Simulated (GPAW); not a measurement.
## BaO: equation of state with LDA

Crystal: BaO.

```
Ba O
1.0
     0.00000    2.75000    2.75000
     2.75000    0.00000    2.75000
     2.75000    2.75000    0.00000
Ba O
1 1
Direct
  0.00000 0.00000 0.00000
  0.50000 0.50000 0.50000
```

```json
{
 "Program": "GPAW 26.7.0",
 "Task": "equation of state",
 "Functional": "LDA",
 "Potentials or basis": "the program's PAW data sets (release 1.2.1) made for this functional",
 "Cutoff": "800 eV",
 "Basis": "pw",
 "k mesh": "8 × 8 × 8",
 "Occupations": "fermi-dirac, width 0.05 eV",
 "Spin": "no spin polarisation"
}
```

* Equilibrium volume: 20.40 Å³/atom
* Bulk modulus: 85 GPa
* Pressure derivative of the bulk modulus: 4.7

Energy against volume, from the lowest point:
```
volume (Å³/atom)  energy (meV/atom)
          19.549              10.26
          19.965               2.58
          20.381               0.00
          20.797               1.92
          21.213               7.91
          21.629              17.45
          22.045              30.21
```

Run time: 3.7 min on 1 thread of AMD EPYC 7R43 64-Core Processor (Zen 3), with other jobs on the host, peak memory 0.27 GiB.

Spin-orbit coupling is left out, which matters for the levels of Ba. Zero-point motion and thermal expansion aren't in these numbers.
